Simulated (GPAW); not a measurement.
A run of GPAW 26.7.0 is set up as follows.

run.py

```python
from ase import Atoms
from ase.dft.bandgap import bandgap
from ase.io import write
from ase.units import GPa
from gpaw import GPAW, PW

atoms = Atoms(['Si', 'C'],
              cell=[[0.0, 2.179, 2.179],
                    [2.179, 0.0, 2.179],
                    [2.179, 2.179, 0.0]],
              scaled_positions=[[0.0, 0.0, 0.0],
                                [0.75, 0.75, 0.75]],
              pbc=True)

calc = GPAW(mode=PW(600),
            xc='LDA',
            kpts={'size': (8, 8, 8), 'gamma': True},
            occupations={'name': 'fermi-dirac', 'width': 0.05},
            nbands=11,
            maxiter=120,
            txt='gpaw.txt')
atoms.calc = calc
energy = atoms.get_potential_energy()
forces = atoms.get_forces()
stress = atoms.get_stress()
calc.write('gs.gpw')
write('result.traj', atoms)
print(f'Energy: {energy:.6f} eV')
print('Forces (eV/A):')
print(forces.round(4))
print('Stress (GPa):', (stress / GPa).round(3))
print('Fermi level:', round(calc.get_fermi_level(), 4), 'eV')
print(f'Gap: {bandgap(calc)[0]:.4f} eV, direct: {bandgap(calc, direct=True)[0]:.4f} eV')
```

Potentials or basis: the program's PAW data sets (release 1.2.1) made for this functional, pw.

The run is started by

```sh
$ OMP_NUM_THREADS=1 python run.py
```

Problem. Predict the pressure.

Solution. -3.1 GPa.

Problem. Predict the band gap on the k mesh.

Solution. 1.31 eV, indirect (least direct gap 4.51 eV).

Caveat: the cutoff is short for stress and forces, so pressures can be off by a GPa or more.

**What was measured.**

“Insight into the structural, elastic and electronic properties of a new orthorhombic 6O-SiC polytype”, 2020, pmc:7200658 quotes, for a bulk crystal of SiC: band gap 2.4 eV (indirect).

A measured gap of SiC is 2.4 eV (indirect; quoted in “Insight into the structural, elastic and electronic properties of a new orthorhombic 6O-SiC polytype”, 2020, pmc:7200658); the calculated 1.31 eV misses it by -1.09 eV. The value is that of LDA on a finite k mesh, which can miss the band edges, without temperature or zero-point motion. Semilocal functionals fall short of measured gaps as a rule.

A run of the LDA single point behind this (2 atoms in its input) took 5.8 s on one thread of Arm Neoverse V1. The host was shared with other jobs.
